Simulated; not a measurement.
# Fixed-spin-moment curve of NiS

We look at NiS: the coordinates of a database entry, unrelaxed (space group R3m), with 6 atoms per cell. Forces or pressure are large there, so the entry is far from the computed equilibrium and may be faulty or of a sample under other conditions, or the chosen U doesn't suit it. Source: COD entry 8104265; it may be a high-temperature, high-pressure or metastable form.

```
CELL_PARAMETERS angstrom
4.73800 2.73549 1.04933
-4.73800 2.73549 1.04933
0.00000 -5.47097 1.04933
ATOMIC_POSITIONS crystal
S 0.71400 0.36000 0.71400
S 0.71400 0.71400 0.36000
S 0.36000 0.71400 0.71400
Ni 0.00000 0.26400 0.00000
Ni 0.00000 0.00000 0.26400
Ni 0.26400 0.00000 0.00000
```

Site labels below count the atoms in this order, from 1.

Method: DFT, PBE+U, PAW, plane waves, scalar-relativistic in a development build ahead of 0.2.0.

- Hubbard term (Dudarev form): U − J = 5.7 eV on Ni d, on Löwdin-orthonormalised all-electron atomic orbitals
- Plane-wave cutoff: 420 eV
- k-point mesh: 6×6×6 (Γ-centred)
- Occupations: Gaussian smearing, 0.05 eV

Moments by site are taken inside atomic spheres; the rest lies between them.

A static U favours moments and orbital order; the result depends on U and need not be the measured state.

For a metal this mesh leaves errors of several meV/atom.

The total moment of the cell is held fixed (separate Fermi levels for the two spins), shared at the start among the Ni atoms with one sign; no search for lower states follows. F is the free energy per cell, and F(lowest) that of the lowest run, the runs with a free moment included. A row is the solution that its start led to, not a proven minimum at that M. The run at M = 0 starts without moments and gives the spin-unpolarised solution; a state with cancelling moments wasn't tried, and may lie lower. The program warns that the SCF threshold is loose for stress, so pressures can be off by 0.1 GPa or more.

The run at M = 4.00 μB took 33 s on 2 threads of Intel(R) Xeon(R) Platinum 8488C, with other jobs on the host, peak memory 0.75 GiB.

```
fixed M (μB/cell)  F − F(lowest) (meV/cell)  moments of S1 S2 S3 Ni4 Ni5 Ni6 (μB)  absolute moment (μB)  pressure (GPa)
             0.00                       411         0.00 0.00 0.00 0.00 0.00 0.00                  0.00             1.5
             2.00                         1      -0.07 -0.07 -0.07 0.76 0.76 0.76                  2.74            11.9
             4.00                       129         0.08 0.08 0.08 1.19 1.19 1.19                  4.20            17.5
             6.00                      1354         0.33 0.33 0.33 1.39 1.39 1.39                  6.01            24.7
             8.00                      5990         0.49 0.49 0.49 1.61 1.61 1.61                  8.00            36.2
```

The lowest fixed-moment run is the one at M = 2.00 μB (1 meV). With the constraint released: “parallel moments, free total moment [Ni4 2.00, Ni5 2.00, Ni6 2.00 μB]” ends at 2.11 μB, 0 meV; “parallel moments scaled by 0.1, free total moment [Ni4 0.20, Ni5 0.20, Ni6 0.20 μB]” ends at 0.00 μB, 411 meV (read as a possible saddle point). No free run was started from opposed moments. The M = 0 row needn't join the curve of the others.
